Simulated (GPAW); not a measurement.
Runs of GPAW 26.7.0 on PtSe2 (Sudovikovite). Symmetry: P-3m1, No. 164, trigonal system. Conventional cell: a = 3.724 Å, b = 3.724 Å, c = 5.062 Å, α = 90.00°, β = 90.00°, γ = 120.00°. Around Pt (site symmetry -3m) lie 6 Se at 2.49 Å. Around Se (site symmetry 3m) lie 3 Pt at 2.49 Å. 

```csv
task,level,potentials or basis,spin,cell,band path,band points,spin axis theta (degrees),spin axis phi (degrees),eigensolver,pressure (GPa),largest force (eV/Å)
band structure,MS2,"GPAW PAW data sets (gpaw-data 1.2.1), pw","SOC, no magnetisation",as given,"GMKGALHA,LM,KH",60,90,45,-,2.5,(a)
band structure,BP86,"PAW data sets generated in the run's folder for this functional, pw","SOC, no magnetisation",as given,"GMKGALHA,LM,KH",80,90,45,-,8.2,(b)
relaxation of cell and atoms,BLYP,"PAW data sets generated in the run's folder for this functional, pw",off,relaxed,-,-,-,-,davidson,0.0,-
band structure,mBEEF,"GPAW PAW data sets (gpaw-data 1.2.1), pw","SOC, no magnetisation",as given,"GMKGALHA,LM,KH",80,0,0,-,1.8,0.25
```

Alike in all rows: k mesh 6 × 6 × 4; cutoff (eV) 600; smearing fermi-dirac 0.05 eV.

Q: Estimate the missing entries.

A: (a) 0.16; (b) 0.67.

Caveats: spin-orbit coupling was added after a scalar SCF, so levels and gaps hold it while energy, forces, pressure and moments don't (some runs); the PAW data sets were made with another functional, which shifts forces and pressure a little (some runs); the real-space grid changes only in steps as the cell moves (some runs).

Runs at the PBE level aren't shown here.

Wall times with 3 atoms in the input: BP86 band structure, 47 s; MS2 band structure, 1.9 min; mBEEF band structure, 3.4 min; BLYP cell relaxation, 12 min. They ran on one thread of AMD EPYC 7R13 (Zen 3) or Intel Xeon 6975P-C (Granite Rapids). This isn't a like-for-like benchmark. The hosts were shared with other jobs, which can slow a run.
